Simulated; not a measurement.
**LiMoO2: the effect of screening**

Crystal: LiMoO2.

```
Mo O Li
1.0
     1.38464    0.79942    5.34983
    -1.38464    0.79942    5.34983
     0.00000   -1.59884    5.34983
Mo O Li
1 2 1
Direct
  0.00000 0.00000 0.00000
  0.75361 0.75361 0.75361
  0.24639 0.24639 0.24639
  0.50000 0.50000 0.50000
```

The cell comes from a database or a generator and needn't be the stable form of this composition.

Alike in all runs:

```yaml
Program: an electronic-structure code
Task: single point
Functional: HSE06 form with a typed share of exact exchange
Potentials_or_basis: built-in PAW
Cutoff: "420 eV (not typed: the program's choice for these potentials)"
k_mesh: 6 × 6 × 6
Occupations: fermi-dirac, width 0.05 eV
Spin: no spin polarisation
Screening_1/Å: 0.6
Share_of_exact_exchange: 0.25
```

Problem. One run gave: pressure -5.6 GPa; largest force 0.47 eV/Å. Which screening did it use?
A. 0.15
B. 0.1
C. 0.6
D. 0.2
E. 0.3

Solution. B.

```csv
screening,pressure (GPa),largest force (eV/Å)
0.1,-5.6,0.47
0.15,-5.1,0.65
0.2,-5.0,0.57
0.3,-4.6,0.49
0.4,-3.9,0.44
0.6,-2.5,0.35
```

Caveats: all runs use coarse meshes; an odd number of electrons without spin polarisation forces a metal; a magnetic or distorted state may lie lower; the PAW data sets come from PBE, with cores solved anew for the run's functional, which leaves a small shift of forces and pressure; the thresholds are loose for stress.

Time and hardware: 6 timed runs behind this (inputs of 4 atoms) took 44 to 51 s of wall time each (median 46 s), on 2 threads of Intel Xeon Platinum 8259CL (Skylake/Cascade Lake). Launch command: `dft run input.yaml --threads 2 --pin off --max-ram 5632MiB --backend cpu --events-out ev --progress --plain --runs-dir out`. The hosts were shared, so the times are rough. The program was a development build.
